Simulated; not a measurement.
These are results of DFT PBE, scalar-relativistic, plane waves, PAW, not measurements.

Plane waves to 420 eV, a k mesh through Γ of 10×10×10 on the computed 4-atom cell and Gaussian smearing (0.10 eV); no spin polarisation.

```yaml
crystal:
  lattice:
    - [0.01100, 3.04664, 3.03710]
    - [3.05979, -0.00811, 3.05621]
    - [3.06239, 3.06835, -0.01070]
  atoms:
    - { symbol: Li, position: [0.26194, 0.25869, 0.19539] }
    - { symbol: Li, position: [0.77876, 0.75752, 0.73017] }
    - { symbol: Li, position: [0.49083, 0.48951, 0.53285] }
    - { symbol: Rh, position: [0.96846, 0.99428, 0.04158] }
```

Q: Is this geometry at equilibrium? Which atom feels the largest force?

A: It isn't. Atom 1 (Li) feels (0.61, 0.46, -0.37) eV/Å, 0.848 eV/Å in size.

Q: Give all forces and the stress.

A:
```tsv
atom	Fx	Fy	Fz
Li1	0.613	0.455	-0.367
Li2	0.295	0.041	-0.524
Li3	-0.354	-0.267	0.376
Rh4	-0.554	-0.228	0.516
```
Stress (GPa, compression positive):
```
-1.11  0.24 -1.17
 0.24 -0.28 -0.28
-1.17 -0.28 -1.06
```

The PBE single point behind this (4 atoms in its input) took 77 s (wall time) on one thread (processor not recorded). The program was a development build.
